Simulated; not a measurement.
**NbAs: the effect of functional**

NbAs:

```
Nb As
1.0
    -1.72585    1.72585    5.84000
     1.72585   -1.72585    5.84000
     1.72585    1.72585   -5.84000
Nb As
2 2
Direct
  0.50000 0.00000 0.50000
  0.75000 0.75000 0.00000
  0.91600 0.41600 0.50000
  0.16600 0.16600 0.00000
```

Alike in all runs:

```yaml
Program: an electronic-structure code
Task: band structure
Potentials_or_basis: all-electron LAPW, scalar-relativistic
Basis_error_allowed: 0.002 eV/atom
k_mesh: 11 × 11 × 11
Occupations: fermi-dirac, width 0.05 eV
Spin: no spin polarisation
```

**Question.** One run gave: pressure 1.9 GPa; largest force 0.28 eV/Å. Which functional did it use?
A. PBEsol
B. LDA
C. r2SCAN

**Answer.** C.

```tsv
functional	cutoff	pressure (GPa)	largest force (eV/Å)
PBEsol	247 eV (chosen from the basis error)	-2.3	0.29
LDA	246 eV (chosen from the basis error)	-5.5	0.27
r2SCAN	247 eV (chosen from the basis error)	1.9	0.28
```

Runs at the PBE level aren't shown here.

Wall times with 4 atoms in the input: PBEsol band structure, 2.8 min; LDA band structure, 2.8 min; r2SCAN band structure, 3.1 min. They ran on 2 threads of Arm Neoverse V1. Each time covers all that its run computed. The hosts were shared, and the program was a development build.
